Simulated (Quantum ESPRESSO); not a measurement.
# CdO2 under changes of volume

One of the cells (14.470 Å³/atom); the others are scaled copies at fixed shape and fractional positions:

```xyz
3
Lattice="3.4762 0.0000 0.0000 -1.7381 3.0105 0.0000 0.0000 0.0000 4.1481" Properties=species:S:1:pos:R:3 pbc="T T T"
Cd    0.0000    0.0000    0.0000
O     0.0000    2.0070    1.0130
O     1.7381    1.0035    3.1350
```

The cell comes from a database or a generator and needn't be the stable form of this composition.

| Quantity | Value |
| --- | --- |
| Program | Quantum ESPRESSO 7.5 |
| Functional | PBE |
| Potentials or basis | SSSP 1.3 efficiency PBE |
| Cutoff | 816 eV |
| Density cutoff | 6531 eV |
| k mesh | 9 × 9 × 7 |
| Occupations | fermi-dirac, width 0.05 eV |
| Spin | no spin polarisation |

```tsv
volume (Å³/atom)	energy over the lowest point (meV/atom)	pressure (GPa)	largest force (eV/Å)
13.602	0.00	-0.1	0.283
13.891	1.56	-2.1	0.158
14.181	6.51	-3.8	0.042
14.470	?	?	?
14.760	24.98	-6.7	0.163
15.049	37.80	-7.8	0.254
15.338	52.64	-8.9	0.339
```

**Question.** What does the run at 14.470 Å³/atom give?

**Answer.** Energy over the lowest point 14.44 meV/atom; pressure -5.3 GPa; largest force 0.064 eV/Å.

Worked out: A Birch-Murnaghan fit of order 3 (a polynomial in V^(-2/3)) to the other rows has its minimum at 13.62 Å³/atom with B0 = V·E''(V) = 99 GPa and B' = 5.0 at fixed shape and positions, which overstates the stiffness. It gives 14.42 meV/atom at 14.470 Å³/atom, against the run's 14.44, and -dE/dV = -5.1 GPa, against -5.3.

Energies are extrapolated to zero smearing.

Time and hardware: 7 timed runs behind this (PBE single point; inputs of 3 atoms) needed 35 to 47 s of wall time each (median 46 s), on one thread of Arm Neoverse V2. Launch command: `OMP_NUM_THREADS=1 pw.x -in pw.in > pw.out`. The hosts were shared, so the times are rough.
